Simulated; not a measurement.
## LiGaO₂, one cell by several methods

```yaml
crystal:
  lattice:
    - [1.45565, 0.84042, 4.82200]
    - [-1.45565, 0.84042, 4.82200]
    - [0.00000, -1.68084, 4.82200]
  atoms:
    - { symbol: Li, position: [0.00000, 0.00000, 0.00000] }
    - { symbol: Ga, position: [0.50000, 0.50000, 0.50000] }
    - { symbol: O, position: [0.24170, 0.24170, 0.24170] }
    - { symbol: O, position: [0.75830, 0.75830, 0.75830] }
```

Atoms are numbered in the order listed.

The conventional cell has a = 2.911 Å, b = 2.911 Å, c = 14.466 Å, α = 90.00°, β = 90.00°, γ = 120.00°. Li (atom 1) has 6 O at 2.14 Å as nearest neighbours. Ga (atom 2) is surrounded by 6 O at 2.00 Å. Around O (atom 3) lie 3 Ga at 2.00 Å and 3 Li at 2.14 Å.

The cell comes from COD entry 1541860, which wasn't checked; take it as a given geometry.

Levels of theory: DFT, PBE, PAW with the program's default frozen-core files, scalar-relativistic; DFT, PBE, all-electron LAPW, scalar-relativistic.

For PAW: a Γ-centred 10×10×10 k mesh, Fermi–Dirac smearing of 0.03 eV, cutoff 420 eV, no spin polarisation. LAPW targets a basis error of 1 meV/atom. The runs share mesh, smearing and spin set-up. Plane-wave (PAW) pressures include the program's estimate of the Pulay term.

Stress and pressure are positive in compression.

Levels count from the top of the valence band.

PAW results:

| quantity | PAW |
| --- | --- |
| pressure (GPa) | 6.08 |
| stress xx (GPa) | 6.58 |
| stress zz (GPa) | 5.09 |
| force on O3, z (eV/Å) | 0.290 |
| band gap (eV) | 4.102 |
| highest filled level at S2 (eV) | -0.712 |
| lowest empty level at S2 (eV) | 7.947 |
| highest filled level at F (eV) | -0.120 |
| lowest empty level at F (eV) | 7.004 |
| highest filled level at S0 (eV) | -0.712 |
| lowest empty level at S0 (eV) | 7.947 |

What does LAPW (all electrons) give for the same quantities?


```csv
quantity,LAPW
pressure (GPa),6.05
stress xx (GPa),6.56
stress zz (GPa),5.03
"force on O3, z (eV/Å)",0.290
band gap (eV),4.109
highest filled level at S2 (eV),-0.713
lowest empty level at S2 (eV),7.948
highest filled level at F (eV),-0.122
lowest empty level at F (eV),7.004
highest filled level at S0 (eV),-0.713
lowest empty level at S0 (eV),7.948
```

Time and hardware: of two timed runs behind this (inputs of 4 atoms), the shorter took 41 s of wall time and the longer 92 s, on one thread of Arm Neoverse V1. Launch command: `dft run input.yaml --threads 1 --pin off --max-ram 3072MiB --backend cpu --events-out ev --progress --plain --runs-dir out`. The hosts were shared, so the times are rough. The program was a development build.
